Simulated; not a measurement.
## Energy ranking of SmB2 structures

Level of theory: DFT PBE, scalar-relativistic, plane waves, PAW, and for the lanthanide a 4f-in-core norm-conserving potential. Settings: cutoff 690 eV, Γ-centred meshes spaced at most about 0.3 Å⁻¹, and about 0.25 Å⁻¹ or finer for metals (2π included), Gaussian smearing. No spin polarisation.

Energies over the elements count from the elements' standard structures at the same level, with no fitted energy shifts.

These are static total energies at zero pressure. Larger cells and other orderings weren't all tried, so the list isn't exhaustive. For metals, differences of a few meV/atom aren't resolved.

Invented guesses and database cells were relaxed alike, and ends that match in structure were merged. ΔE counts from the first row. Coordination counts B atoms around Sm (those within 1.25 times the shortest such distance or 1.15 times the sum of covalent radii, 1.27 where that leaves under three; a plus sign parts nearer from farther groups). The ends were matched against large subsets of the Crystallography Open Database and the Materials Project, so a missing match doesn't prove that a structure is unreported.

```
#                            reached from    type and space group  atoms  Å³/atom  coordination  ΔE (meV/atom)  gap on mesh (eV)  in databases
1              a cell as deposited in COD  AlB2, P6/mmm (No. 191)      3     12.8         Sm 12              0              0.00           COD
2  CrBr2 type (C2/m), changed on relaxing           Cmmm (No. 65)      3     14.1         Sm 12              0              0.00      no match
3                             random cell        I4/mmm (No. 139)      3     14.8        Sm 4+8            107              0.00      no match
```

The first two are tied within the noise. The first: Space group P6/mmm (No. 191), hexagonal, a = 3.325 Å, c = 4.018 Å. Sm has 12 B at 2.78 Å; around B lie 3 B at 1.92 Å and 6 Sm at 2.78 Å. Its energy over the elements is −0.40 eV/atom. It is a structure that the Crystallography Open Database (COD) lists.

```cif
data_structure
_symmetry_space_group_name_H-M 'P6/mmm'
_symmetry_Int_Tables_number 191
_cell_length_a 3.3250
_cell_length_b 3.3250
_cell_length_c 4.0183
_cell_angle_alpha 90.000
_cell_angle_beta 90.000
_cell_angle_gamma 120.000
_cell_volume 38.47
loop_
_atom_site_label
_atom_site_type_symbol
_atom_site_symmetry_multiplicity
_atom_site_Wyckoff_symbol
_atom_site_fract_x
_atom_site_fract_y
_atom_site_fract_z
_atom_site_occupancy
Sm1 Sm 1 a 0.00000 0.00000 0.00000 1
B1 B 2 d 0.33333 0.66667 0.50000 1
```

The second: Space group Cmmm (No. 65), orthorhombic, a = 3.152 Å, b = 7.134 Å, c = 3.774 Å. Sm has 4 B at 2.74 Å, 8 B at 2.92 Å and 2 Sm at 3.15 Å; around B lie 2 B at 1.63 Å, 2 Sm at 2.74 Å and 4 Sm at 2.92 Å. Counting B atoms around Sm, the first and the second both have Sm 12. The first holds B–B nets (shortest 1.92 Å); the second holds B–B chains (shortest 1.63 Å). Cells relaxed within their symmetry can be saddle points. Some structure types and database cells were kept out of the candidates from the start, so a known form may be missing.

The lanthanide is trivalent by construction, without f bands, f moments or other valences. The reference runs of the other elements, and any phases without the lanthanide, used 420 eV, which shifts energies against them by under 10 meV/atom. The lanthanide's reference is the lowest of its hcp, dhcp and fcc cells.
